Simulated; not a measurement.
CuO (Tenorite):

```
CELL_PARAMETERS angstrom
2.34465 -1.71340 0.00000
2.34465 1.71340 0.00000
-0.86055 0.00000 5.05944
ATOMIC_POSITIONS crystal
Cu 0.49680 0.00320 0.50000
Cu 0.00320 0.49680 0.00000
O 0.40560 0.57140 0.75370
O 0.57140 0.40560 0.25370
```

Base run:

* Program: an electronic-structure code
* Functional: PBEsol
* Potentials or basis: all-electron LAPW, scalar-relativistic
* Cutoff: 426 eV (chosen from the basis error)
* Basis error allowed: 0.002 eV/atom
* k mesh: 10 × 10 × 5
* Occupations: fermi-dirac, width 0.05 eV
* Spin: no spin polarisation

Its results: pressure -2.7 GPa; largest force 0.757 eV/Å.

Question: The run is repeated on the same cell with these changes: functional from PBEsol to r2SCAN. What comes out?

Answer: Pressure -1.4 GPa; largest force 0.740 eV/Å.

Caveats: the run has no spin polarisation.

Timing: of two timed runs behind this (inputs of 4 atoms), the shorter took 64 s of wall time and the longer 73 s, on 2 threads of Intel Xeon Platinum 8375C (Ice Lake). The hosts were shared with other jobs. The program was a development build.
